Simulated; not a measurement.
Relaxed sheet of Sc$_{2}$C, cell area A = 9.341 Å²:

```xyz
3
Lattice="3.2842 0.0000 0.0000 -1.6421 2.8442 0.0000 0.0000 0.0000 30.9232" Properties=species:S:1:pos:R:3 pbc="T T F"
Sc    0.0000    1.8961   14.2427
C     0.0000    0.0000   15.4616
Sc    1.6421    0.9481   16.6806
```

Theory: DFT PBE+D3(BJ), scalar-relativistic, plane waves, PAW. Settings: cutoff 420 eV, Γ-centred mesh 15×15×1 on the computed 3-atom cell, Gaussian smearing of 0.10 eV; no spin polarisation. The sheet is isolated along c (Coulomb cut-off).

Under biaxial strain, atoms relaxed, stress positive in compression; ΔE is the free energy at this smearing, of which the stress is the derivative:

| strain (%) | σxx (N/m) | σyy (N/m) | ΔE (meV/cell) | thickness (Å) |
| --- | --- | --- | --- | --- |
| -2 | 2.536 | 2.536 | 27.98 | 2.480 |
| +2 | -1.951 | -1.951 | 24.30 | 2.386 |

(1) Which in-plane elastic constants follow from the stresses?

(2) Do the energies agree?

(3) The unstrained thickness between the outer atoms is 2.438 Å. How does it respond?

Results:

(1) With εxx = εyy = ε the tension along x is (C11 + C12)ε. The central difference gives C11 + C12 = (2.536 − (-1.951))/0.04 = 112.2 N/m and C22 + C12 = 112.2 N/m. The layer modulus for a change of area, (C11 + C22 + 2C12)/4, is 56.1 N/m.

(2) The second difference [ΔE(−ε) + ΔE(+ε)]/(A·ε²) = (27.98 + 24.30) meV/(9.341 Å² × 0.0004) × 16.02 N/m per eV/Å² = 224.2 N/m should equal C11 + C22 + 2C12 = 224.3 N/m; they differ by 0.1 %, so the two routes agree. The stress in compression and in tension differ in size because of the third-order constants.

(3) d ln t/dε = (2.386 − 2.480)/(2.438 × 0.04) = -0.96: the sheet thins as it is stretched, as its bonds turn towards the plane.

Wall times with 3 atoms in the input, where recorded: PBE+D3(BJ) relaxation (5 runs), 20 to 28 s each; PBE+D3(BJ) cell relaxation (2 runs), 57 to 65 s each. They ran on one thread (processor not recorded). Launch command: `dft run input.yaml --threads 1 --pin off --max-ram 3072MiB --backend cpu --events-out ev --progress --plain --runs-dir out`. Each time covers all that its run computed. The program was a development build.
